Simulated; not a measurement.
BaHg: 20 steps of 1.5 fs from 300 K

All numbers below come from an electronic-structure code, DFT, PBE, all-electron LAPW, scalar-relativistic.

Command: `dft run input.yaml --threads 2 --pin off --max-ram 4096MiB --backend cpu --events-out ev --progress --plain --runs-dir out` The run took 17 min on 2 threads of Arm Neoverse N1 (shared host), peak memory 0.63 GiB.

```yaml
crystal:
  lattice:
    - [8.35752008, 0.0, 0.0]
    - [0.0, 4.17876004, 0.0]
    - [0.0, 0.0, 4.17876004]
  atoms:
    - { symbol: Ba, position: [0.0, 0.0, 0.0] }
    - { symbol: Ba, position: [0.5, 0.0, 0.0] }
    - { symbol: Hg, position: [0.25, 0.5, 0.5] }
    - { symbol: Hg, position: [0.75, 0.5, 0.5] }
kpoints:
  mp_grid: { grid: [3, 5, 5] }
scf:
  occupations: { method: fermi_dirac, width: 0.08 }
hamiltonian:
  xc: pbe
  pseudopotentials: { kind: all_electron, lapw: { basis_error: 0.001 } }
output:
  forces: true
  stress: true
md:
  timestep: 1.5
  n_steps: 20
  ensemble: nve
  temperature: 300
  initial_velocities: maxwell_boltzmann
  seed: 37850
```

Spin–orbit coupling is left out, though it moves levels of the heavy atoms by tenths of an eV or more.

Structure from Materials Project entry mp-2197 (possibly hypothetical).

Each frame lists Cartesian positions (Å) and forces (eV/Å). Free energies count from the first step, -1510406.4785 eV.

Step 0 (t = 0.0 fs): E = 0.0 meV, T = 300 K, conserved energy 0.0 meV

```
Ba    0.0000    0.0000    0.0000     0.000   0.000   0.000
Ba    4.1788    0.0000    0.0000     0.000   0.000   0.000
Hg    2.0894    2.0894    2.0894     0.000   0.000   0.000
Hg    6.2681    2.0894    2.0894     0.000   0.000   0.000
```

Step 1 (t = 1.5 fs): E = 0.0 meV, T = 300 K, conserved energy 0.0 meV

```
Ba    0.0000   -0.0014    0.0019     0.001   0.004  -0.005
Ba    4.1809   -0.0020    0.0025    -0.007   0.005  -0.006
Hg    2.0895    2.0914    2.0876     0.001  -0.005   0.006
Hg    6.2665    2.0897    2.0882     0.004  -0.003   0.005
```

Step 2 (t = 3.0 fs): E = +0.2 meV, T = 300 K, conserved energy 0.0 meV

```
Ba    0.0000   -0.0027    0.0037     0.002   0.007  -0.009
Ba    4.1831   -0.0040    0.0050    -0.013   0.009  -0.011
Hg    2.0897    2.0933    2.0858     0.003  -0.011   0.011
Hg    6.2649    2.0900    2.0870     0.008  -0.006   0.010
```

Step 3 (t = 4.5 fs): E = +0.4 meV, T = 299 K, conserved energy 0.0 meV

```
Ba    0.0000   -0.0041    0.0056     0.003   0.011  -0.014
Ba    4.1853   -0.0061    0.0074    -0.020   0.014  -0.017
Hg    2.0898    2.0953    2.0840     0.004  -0.016   0.017
Hg    6.2632    2.0904    2.0858     0.013  -0.009   0.015
```

Step 4 (t = 6.0 fs): E = +0.7 meV, T = 298 K, conserved energy 0.0 meV

```
Ba    0.0000   -0.0054    0.0074     0.004   0.014  -0.019
Ba    4.1875   -0.0081    0.0099    -0.026   0.018  -0.023
Hg    2.0900    2.0973    2.0823     0.006  -0.021   0.022
Hg    6.2616    2.0907    2.0846     0.017  -0.012   0.019
```

Step 5 (t = 7.5 fs): E = +1.1 meV, T = 297 K, conserved energy 0.0 meV

```
Ba    0.0000   -0.0067    0.0092     0.005   0.018  -0.024
Ba    4.1897   -0.0101    0.0124    -0.033   0.023  -0.029
Hg    2.0901    2.0993    2.0805     0.007  -0.026   0.028
Hg    6.2600    2.0910    2.0835     0.021  -0.014   0.024
```

Step 6 (t = 9.0 fs): E = +1.5 meV, T = 296 K, conserved energy 0.0 meV

```
Ba    0.0000   -0.0081    0.0111     0.006   0.021  -0.028
Ba    4.1918   -0.0121    0.0149    -0.039   0.028  -0.035
Hg    2.0903    2.1012    2.0787     0.008  -0.031   0.033
Hg    6.2583    2.0914    2.0823     0.025  -0.017   0.029
```

Step 7 (t = 10.5 fs): E = +2.1 meV, T = 295 K, conserved energy 0.0 meV

```
Ba    0.0000   -0.0094    0.0129     0.007   0.025  -0.033
Ba    4.1940   -0.0141    0.0173    -0.046   0.032  -0.040
Hg    2.0904    2.1032    2.0769     0.010  -0.036   0.039
Hg    6.2567    2.0917    2.0811     0.030  -0.020   0.034
```

Step 8 (t = 12.0 fs): E = +2.7 meV, T = 293 K, conserved energy 0.0 meV

```
Ba    0.0000   -0.0108    0.0148     0.007   0.028  -0.037
Ba    4.1962   -0.0161    0.0198    -0.052   0.037  -0.046
Hg    2.0906    2.1052    2.0752     0.011  -0.041   0.044
Hg    6.2551    2.0920    2.0799     0.034  -0.023   0.039
```

Step 9 (t = 13.5 fs): E = +3.4 meV, T = 291 K, conserved energy 0.0 meV

```
Ba    0.0000   -0.0121    0.0166     0.008   0.032  -0.042
Ba    4.1983   -0.0181    0.0222    -0.059   0.041  -0.052
Hg    2.0907    2.1071    2.0734     0.012  -0.046   0.050
Hg    6.2535    2.0923    2.0788     0.038  -0.026   0.044
```

Step 10 (t = 15.0 fs): E = +4.2 meV, T = 289 K, conserved energy 0.0 meV

```
Ba    0.0000   -0.0134    0.0184     0.009   0.035  -0.046
Ba    4.2004   -0.0201    0.0247    -0.065   0.046  -0.058
Hg    2.0909    2.1091    2.0717     0.013  -0.051   0.055
Hg    6.2518    2.0926    2.0776     0.043  -0.029   0.049
```

Step 11 (t = 16.5 fs): E = +5.1 meV, T = 287 K, conserved energy 0.0 meV

```
Ba    0.0000   -0.0147    0.0202     0.010   0.038  -0.051
Ba    4.2026   -0.0221    0.0271    -0.071   0.051  -0.064
Hg    2.0910    2.1110    2.0699     0.014  -0.056   0.060
Hg    6.2502    2.0930    2.0765     0.047  -0.032   0.055
```

Step 12 (t = 18.0 fs): E = +6.0 meV, T = 284 K, conserved energy 0.0 meV

```
Ba    0.0000   -0.0161    0.0220     0.011   0.042  -0.055
Ba    4.2047   -0.0241    0.0295    -0.078   0.055  -0.070
Hg    2.0912    2.1130    2.0682     0.016  -0.061   0.066
Hg    6.2486    2.0933    2.0753     0.052  -0.036   0.060
```

Step 13 (t = 19.5 fs): E = +7.1 meV, T = 282 K, conserved energy 0.0 meV

```
Ba    0.0000   -0.0174    0.0238     0.011   0.045  -0.060
Ba    4.2068   -0.0260    0.0319    -0.084   0.060  -0.076
Hg    2.0913    2.1149    2.0664     0.017  -0.066   0.071
Hg    6.2470    2.0936    2.0742     0.056  -0.039   0.065
```

Step 14 (t = 21.0 fs): E = +8.2 meV, T = 279 K, conserved energy 0.0 meV

```
Ba    0.0000   -0.0187    0.0256     0.012   0.048  -0.064
Ba    4.2089   -0.0280    0.0343    -0.090   0.064  -0.082
Hg    2.0915    2.1168    2.0647     0.018  -0.071   0.076
Hg    6.2454    2.0939    2.0730     0.060  -0.042   0.070
```

Step 15 (t = 22.5 fs): E = +9.3 meV, T = 276 K, conserved energy 0.0 meV

```
Ba    0.0000   -0.0200    0.0274     0.013   0.052  -0.068
Ba    4.2110   -0.0299    0.0367    -0.096   0.069  -0.088
Hg    2.0917    2.1187    2.0630     0.019  -0.076   0.081
Hg    6.2438    2.0942    2.0719     0.065  -0.045   0.075
```

Step 16 (t = 24.0 fs):

```
Ba    0.0000   -0.0212    0.0291
Ba    4.2130   -0.0319    0.0391
Hg    2.0918    2.1206    2.0613
Hg    6.2423    2.0945    2.0708
```

Step 17 (t = 25.5 fs): E = +11.9 meV, T = 269 K, conserved energy 0.0 meV

```
Ba    0.0000   -0.0225    0.0309     0.014   0.058  -0.077
Ba    4.2151   -0.0338    0.0414    -0.109   0.078  -0.099
Hg    2.0920    2.1225    2.0596     0.021  -0.085   0.091
Hg    6.2407    2.0948    2.0697     0.074  -0.051   0.085
```

Step 18 (t = 27.0 fs): E = +13.3 meV, T = 266 K, conserved energy 0.0 meV

```
Ba    0.0000   -0.0238    0.0326     0.014   0.061  -0.081
Ba    4.2171   -0.0357    0.0438    -0.115   0.083  -0.105
Hg    2.0921    2.1244    2.0579     0.022  -0.090   0.096
Hg    6.2391    2.0950    2.0686     0.078  -0.054   0.091
```

Step 19 (t = 28.5 fs): E = +14.7 meV, T = 262 K, conserved energy 0.0 meV

```
Ba    0.0001   -0.0250    0.0343     0.015   0.065  -0.086
Ba    4.2191   -0.0376    0.0461    -0.121   0.087  -0.111
Hg    2.0923    2.1263    2.0562     0.023  -0.095   0.101
Hg    6.2376    2.0953    2.0675     0.083  -0.057   0.096
```

Step 20 (t = 30.0 fs): E = +16.4 meV, T = 258 K, conserved energy 0.0 meV

```
Ba    0.0001   -0.0263    0.0361     0.015   0.068  -0.090
Ba    4.2211   -0.0395    0.0484    -0.127   0.092  -0.117
Hg    2.0925    2.1282    2.0545     0.024  -0.099   0.106
Hg    6.2360    2.0956    2.0664     0.087  -0.060   0.101
```

**Question.** Give the energy and forces of step 16.

**Answer.** E = +10.6 meV, T = 273 K, conserved energy 0.0 meV
```
Ba    0.0000   -0.0212    0.0291     0.013   0.055  -0.073
Ba    4.2130   -0.0319    0.0391    -0.103   0.074  -0.093
Hg    2.0918    2.1206    2.0613     0.020  -0.081   0.086
Hg    6.2423    2.0945    2.0708     0.069  -0.048   0.080
```

**Question.** What is the mean temperature over the last 11 frames?

**Answer.** 275 K; so short a run of so small a cell isn't equilibrated.
